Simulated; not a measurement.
## Exchange couplings of EuSe (Pm-3m)

```
Eu Se
1.0
     0.00000    3.77602    3.77602
     3.77602    0.00000    0.00000
     0.00000    3.77602   -3.77602
Eu Se
2 2
Direct
  0.00000 0.00000 0.00000
  0.50000 0.00000 0.50000
  0.50000 0.50000 0.00000
  0.00000 0.50000 0.50000
```

Geometry: a structure from the Materials Project, repeated to hold the magnetic orders; nothing is relaxed.

Settings: PBE, 6×8×6 k mesh, Fermi–Dirac smearing of 0.05 eV. PAW means the program on its default frozen-core files. Site moments are integrated in spheres about the atoms. Start moments (μB): Eu1 6.9, Eu2 -6.9.

Site moments (μB): Eu1 6.85, Eu2 -6.85, Se3 0.00, Se4 0.00. Cell moment 0.00 μB.

Couplings come from the force theorem (directions of the magnetic atoms constrained, all else relaxed) on a 6×8×6 mesh, with E = −Σ J e_i·e_j over ordered pairs of unit vectors, so positive J favours parallel moments.

| pair | count | J PAW (meV) |
| --- | --- | --- |
| Eu1–Eu at 3.78 Å, set 1 | 2 | +3.11 |
| Eu1–Eu at 3.78 Å, set 2 | 4 | +2.98 |
| Eu1–Eu at 5.34 Å, set 1 | 4 | +0.40 |
| Eu1–Eu at 5.34 Å, set 2 | 8 | +0.38 |
| Eu1–Eu at 6.54 Å | 8 | +0.28 |
| Eu1–Eu at 7.55 Å, set 1 | 4 | +0.55 |
| Eu1–Eu at 7.55 Å, set 2 | 2 | +0.50 |
| Eu1–Eu at 8.44 Å, set 1 | 8 | +0.07 |
| Eu1–Eu at 8.44 Å, set 2 | 8 | +0.09 |
| Eu1–Eu at 8.44 Å, set 3 | 8 | +0.08 |

Pairs at one distance with different couplings are listed as sets.

The program reports that this state isn't the lowest of its own couplings. The gain of the softest rotation is smaller than what its band sum leaves out of a whole turn, though, so more bands could change its sign.

The couplings come from one mesh, and their convergence in k wasn't tested.

Without U a semilocal functional puts the f levels too near the Fermi level, which can change moments and the order of magnetic states; site and cell moments are spin moments. The runs typed with the search for lower states off end where their start leads. Spin–orbit coupling is left out although heavy atoms are present. With open f shells a run can end in a state that isn't the lowest. These are results for the start and cell typed. The real compound can order otherwise, in a larger cell, or not at all, since semilocal functionals at zero temperature often overstate magnetism.

Time and hardware: the run behind this (4 atoms in its input) took 3.9 min of wall time on 2 threads of Arm Neoverse V2, with a peak memory of 2 GiB. Command: `dft run input.yaml --threads 2 --pin off --max-ram 6144MiB --backend cpu --events-out ev --progress --plain --runs-dir out`. The host was shared, and the program was a development build.
